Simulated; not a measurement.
A plane-wave DFT run (scalar-relativistic PAW potentials unless the input names others): input and command.

```yaml
crystal:
  lattice:
    - [7.2439503316, 0.0, 0.0]
    - [-3.6219751658, 6.2734450109, 0.0]
    - [0.0, 0.0, 6.1301955378]
  atoms:
    - { symbol: Rb, position: [0.3333333333, 0.6666666667, 0.75] }
    - { symbol: Rb, position: [0.6666666667, 0.3333333333, 0.25] }
    - { symbol: Ni, position: [0.0, 0.0, 0.0], spin: 1.51 }
    - { symbol: Ni, position: [0.0, 0.0, 0.5], spin: 1.51 }
    - { symbol: Br, position: [0.1585581049, 0.8414418951, 0.25], spin: 0.16 }
    - { symbol: Br, position: [0.3171162097, 0.1585581049, 0.75], spin: 0.16 }
    - { symbol: Br, position: [0.1585581049, 0.3171162097, 0.25], spin: 0.16 }
    - { symbol: Br, position: [0.8414418951, 0.1585581049, 0.75], spin: 0.16 }
    - { symbol: Br, position: [0.6828837903, 0.8414418951, 0.25], spin: 0.16 }
    - { symbol: Br, position: [0.8414418951, 0.6828837903, 0.75], spin: 0.16 }
basis:
  ecutwfc: "120 eV"
kpoints:
  mp_grid: { grid: [6, 6, 6] }
hamiltonian:
  xc: pbesol
scf:
  occupations: { method: gaussian, width: 0.02 }
  max_iter: 75
output:
  forces: true
  eigenvalues: true
  stress: true
magnetization:
  spin_polarized: true
```

```bash
dft run input.yaml --threads 1 --pin off --max-ram 2560MiB --backend cpu --events-out ev --progress --plain --runs-dir out
```

Abridged log:
```
Basis set: ecut = 120 eV, 851 PW (Γ), exchange–correlation on 54×54×48 points (8 copies of the dense FFT grid, shifted against one another)
Bands: 60, of which v1, the nominal top of the filled ones, is band 48 counted from 1 (47 counted from 0)
Symmetry: 24 space group operations
k-points: 28 of 216
SCF iter   1: F=—  HF=-34174.900366 eV  |F-HF|=—  |Δ(HF+E_count)|=         —  Δρ=3.70e-1 (↑3.70e-1 ↓2.72e-1) dr2=7.67e2  dr2_m=6.30e0  M=0.765 μB ∫|m|=1.504 μB  β_m=0.30  ethr=3.10e-3  ⟨swp⟩=10.5  Hψ=16113  notcnv=0
Mixer restart at iter 1: flushing history
spin=Collinear: Kerker preconditioning applied to the charge; magnetization (m = ρ↑ − ρ↓) channel mixes plain (no charge-response kernel on spin).
SCF iter   2: F=—  HF=-33911.947383 eV  |F-HF|=—  |Δ(HF+E_count)|=         —  Δρ=2.00e-1 (↑1.41e-1 ↓2.00e-1) dr2=1.96e2  dr2_m=4.81e0  M=7.425 μB ∫|m|=7.871 μB  β_m=0.30  ethr=3.10e-3  ⟨swp⟩=4.7  Hψ=13089  notcnv=0  defer=368
Mixer restart at iter 2: flushing history
SCF iter   3: F=—  HF=-33840.452031 eV  |F-HF|=—  |Δ(HF+E_count)|=    7.15e1  Δρ=1.81e-1 (↑1.81e-1 ↓5.39e-2) dr2=4.37e1  dr2_m=2.78e1  M=-3.471 μB ∫|m|=3.782 μB  β_m=0.39  ethr=3.10e-3  ⟨swp⟩=3.7  Hψ=8540  notcnv=0  defer=327
SCF iter   4: F=—  HF=-33823.493501 eV  |F-HF|=—  |Δ(HF+E_count)|=    1.70e1  Δρ=4.14e-2 (↑4.14e-2 ↓2.08e-2) dr2=4.63e0  dr2_m=8.14e-1  M=0.155 μB ∫|m|=0.175 μB  β_m=0.45  ethr=3.10e-3  ⟨swp⟩=3.4  Hψ=7498  notcnv=0  defer=334
SCF iter   5: F=—  HF=-33849.447578 eV  |F-HF|=—  |Δ(HF+E_count)|=    2.60e1  Δρ=2.64e-2 (↑1.40e-2 ↓2.64e-2) dr2=8.13e0  dr2_m=1.67e-1  M=0.501 μB ∫|m|=0.507 μB  β_m=0.73  ethr=3.10e-3  ⟨swp⟩=2.0  Hψ=6772  notcnv=0  defer=340
SCF iter   6: F=—  HF=-33872.642850 eV  |F-HF|=—  |Δ(HF+E_count)|=    2.32e1  Δρ=3.75e-2 (↑9.69e-3 ↓3.75e-2) dr2=8.08e0  dr2_m=7.65e-1  M=-0.250 μB ∫|m|=0.283 μB  β_m=0.86  ethr=3.10e-3  ⟨swp⟩=2.9  Hψ=6504  notcnv=0  defer=339
SCF iter   7: F=—  HF=-33878.241511 eV  |F-HF|=—  |Δ(HF+E_count)|=    5.60e0  Δρ=2.72e-2 (↑2.72e-2 ↓2.40e-2) dr2=5.18e-1  dr2_m=1.57e0  M=-0.475 μB ∫|m|=0.558 μB  β_m=0.93  ethr=3.10e-3  ⟨swp⟩=3.3  Hψ=6668  notcnv=0  defer=347
SCF iter   8: F=—  HF=-33878.764603 eV  |F-HF|=—  |Δ(HF+E_count)|=         —  Δρ=2.10e-2 (↑1.45e-2 ↓2.10e-2) dr2=2.49e-1  dr2_m=7.98e-1  M=-0.486 μB ∫|m|=0.521 μB  β_m=0.93  ethr=5.39e-4  ⟨swp⟩=2.8  Hψ=6309  notcnv=0  defer=358
Mixer restart at iter 8: flushing history
   ...
SCF iter  11: F=—  HF=-33878.470135 eV  |F-HF|=—  |Δ(HF+E_count)|=   1.09e-3  Δρ=2.81e-4 (↑2.81e-4 ↓2.54e-4) dr2=2.01e-3  dr2_m=8.20e-6  M=-0.313 μB ∫|m|=0.326 μB  β_m=0.98  ethr=1.69e-5  ⟨swp⟩=2.0  Hψ=4800  notcnv=0  defer=356
SCF iter  12: F=—  HF=-33878.469981 eV  |F-HF|=—  |Δ(HF+E_count)|=   1.54e-4  Δρ=1.03e-4 (↑1.03e-4 ↓8.96e-5) dr2=2.26e-4  dr2_m=9.08e-7  M=-0.304 μB ∫|m|=0.317 μB  β_m=0.99  ethr=2.09e-6  ⟨swp⟩=2.0  Hψ=5306  notcnv=0  defer=356
SCF iter  13: F=—  HF=-33878.470050 eV  |F-HF|=—  |Δ(HF+E_count)|=   6.93e-5  Δρ=5.09e-5 (↑4.69e-5 ↓5.09e-5) dr2=7.74e-5  dr2_m=2.78e-7  M=-0.306 μB ∫|m|=0.318 μB  β_m=1.00  ethr=2.35e-7  ⟨swp⟩=2.6  Hψ=5084  notcnv=0  defer=356
SCF iter  14: F=—  HF=-33878.455268 eV  |F-HF|=—  |Δ(HF+E_count)|=   1.48e-2  Δρ=3.79e-5 (↑3.54e-5 ↓3.79e-5) dr2=8.28e-6  dr2_m=4.89e-7  M=-0.303 μB ∫|m|=0.316 μB  β_m=1.00  ethr=8.07e-8  ⟨swp⟩=2.0  Hψ=5936  notcnv=0  defer=356
SCF iter  15: F=—  HF=-33878.455286 eV  |F-HF|=—  |Δ(HF+E_count)|=   1.79e-5  Δρ=1.69e-5 (↑1.30e-5 ↓1.69e-5) dr2=2.82e-6  dr2_m=1.44e-7  M=-0.301 μB ∫|m|=0.313 μB  β_m=1.00  ethr=8.62e-9  ⟨swp⟩=2.1  Hψ=4819  notcnv=0  defer=356
SCF iter  16: F=—  HF=-33878.455287 eV  |F-HF|=—  |Δ(HF+E_count)|=   1.12e-6  Δρ=3.87e-6 (↑3.69e-6 ↓3.87e-6) dr2=2.43e-7  dr2_m=1.16e-8  M=-0.301 μB ∫|m|=0.314 μB  β_m=1.00  ethr=2.93e-9  ⟨swp⟩=2.0  Hψ=4783  notcnv=0  defer=356
SCF iter  17: F=—  HF=-33878.455287 eV  |F-HF|=—  |Δ(HF+E_count)|=   5.64e-8  Δρ=1.47e-6 (↑1.46e-6 ↓1.47e-6) dr2=5.62e-8  dr2_m=9.22e-11  M=-0.301 μB ∫|m|=0.314 μB  β_m=1.00  ethr=2.53e-10  ⟨swp⟩=2.1  Hψ=4737  notcnv=0  defer=356
SCF iter  18: F=-33878.455287 eV  HF=-33878.455287 eV  |F-HF|=1.47e-9  |Δ(HF+E_count)|=  8.51e-10  Δρ=4.70e-7 (↑4.70e-7 ↓4.35e-7) dr2=4.29e-9  dr2_m=2.71e-11  M=-0.301 μB ∫|m|=0.314 μB  ethr=5.85e-11  ⟨swp⟩=13.4  Hψ=14776  notcnv=0
SCF 1 converged in 18 iterations: F = -33878.455287 eV  dr2 = 4.29e-9
SCF converged after 18 iterations
Magnetization: -0.3013 μB (47.8494 up, 48.1506 down)
Absolute magnetization: 0.3124 μB (∫|ρ↑−ρ↓|, with the PAW one-centre terms)
Spin contamination: 0.0009 ħ² per cell (⟨S²⟩ above its minimum at these occupations)
Per-site moments (μB) at R_I (Å): [(-0.00012035, 1.49465403), (-0.00012035, 1.49465403), (-0.01211028, 1.03589769), (-0.01211028, 1.03589769), (-0.03143780, 1.03589769), (-0.03143780, 1.03589769), (-0.03143780, 1.03589769), (-0.03143780, 1.03589769), (-0.03143780, 1.03589769), (-0.03143780, 1.03589769)]
Free energy (F): -33878.455287 eV
Harris-Foulkes:  -33878.455287 eV  (|F-HF|=1.47e-9)
Internal energy: -33878.453173 eV  (E = F + TS)
E sigma→0 (E₀):  -33878.454230 eV
Entropy (-TS):   -0.002114 eV (-0.211 meV/atom)
Fermi energy:    3.678872 eV
--- Forces (eV/Å), atoms counted from 1 ---
  atom   1  Rb     0.00000000     0.00000000     0.00000000
  atom   2  Rb     0.00000000     0.00000000     0.00000000
  atom   3  Ni     0.00000000     0.00000000     0.00000000
  atom   4  Ni     0.00000000     0.00000000     0.00000000
  atom   5  Br    -1.98079371     1.14361178     0.00000000
  atom   6  Br    -1.98079371    -1.14361178     0.00000000
  atom   7  Br     0.00000000    -2.28722356     0.00000000
  atom   8  Br     1.98079371    -1.14361178     0.00000000
  atom   9  Br     1.98079371     1.14361178     0.00000000
  atom  10  Br     0.00000000     2.28722356     0.00000000
--- Stress (GPa, compression-positive) ---
      -14.370720       0.000000       0.000000
        0.000000     -14.370720       0.000000
        0.000000       0.000000     -16.492185
  P = ⅓ Tr σ = -15.0779 GPa (-150.779 kbar)
```

Task: Find the fault.

Result: The fault is a cutoff far too low (basis.ecutwfc: 420 → "120 eV", the first being the value of the sound run). Setting it back cures it. The log, from which this was withheld above, says: «Warning: basis.ecutwfc = 120 eV is below the records' recommended 420 eV, and the density's cutoff is lower with it unless basis.ecutrho_ratio is high enough to keep the records' density cutoff: compare with a run at a higher cutoff» The run converged all the same, with an energy at zero smearing 59.3 eV/atom above the reference's, pressure -15.08 GPa, largest force 2.287 eV/Å, no gap on the mesh, so convergence alone doesn't show that an input is right. A reference run on usual settings, whose relaxation ended at this geometry, converged, and the end of its own relaxation has pressure -0.01 GPa, largest force 0.004 eV/Å, gap on the mesh 0.54 eV.

Time: 26 s on 1 thread of Arm Neoverse V2, with other jobs on the host, peak memory 0.42 GiB.